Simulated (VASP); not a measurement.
Runs of VASP 6.6.1 on CaS. All rows change the cell; the cell of one of them follows. The structure is cubic, space group Fm-3m (No. 225). Conventional cell: a = 5.524 Å, b = 5.524 Å, c = 5.524 Å, α = 90.00°, β = 90.00°, γ = 90.00°. Ca (site symmetry m-3m) has 6 S at 2.76 Å as nearest neighbours. S (site symmetry m-3m) is surrounded by 6 Ca at 2.76 Å. 

| level | potentials or basis | cell | k mesh | gap on the mesh (eV) | pressure (GPa) |
| --- | --- | --- | --- | --- | --- |
| r2SCAN | VASP PAW PBE potentials, release 64 (Ca_sv, S) | functional r2SCAN, strained and moved within the space group | 8 × 8 × 8 | 2.56 | 7.2 |
| PBEsol | VASP PAW PBE potentials, release 64 (Be, S) | Ca replaced by Be, lengths x 0.829, strained and moved within the space group | 10 × 10 × 10 | (b) | -3.3 |
| PBEsol | VASP PAW PBE potentials, release 64 (Ca_sv, S) | one atom moved | 8 × 8 × 8 | (a) | -1.3 |
| PBEsol | VASP PAW PBE potentials, release 64 (Ca_sv, S) | strained and moved within a subgroup | 8 × 8 × 8 | 2.06 | (c) |

Alike in all rows: task single point; no spin polarisation; cutoff (eV) 520; smearing gaussian 0.02 eV.

Fill in the values left out.

(a) 2.26; (b) 1.01; (c) 2.5.

Caveats: the PAW data sets were made with another functional, which shifts forces and pressure a little.

A k mesh can miss the band edges.

The runs don't all hold the same shells in valence.

Wall time of the runs with 2 atoms in the input: PBEsol single point (3 runs), 6 s to 3.3 min each; r2SCAN single point, 84 s. They ran on one MPI rank of Intel Xeon Platinum 8488C (Sapphire Rapids). Launch command: `mpirun -np 1 vasp_std > vasp.out`. Each time covers all that its run computed. The hosts were shared with other jobs, which can slow a run.
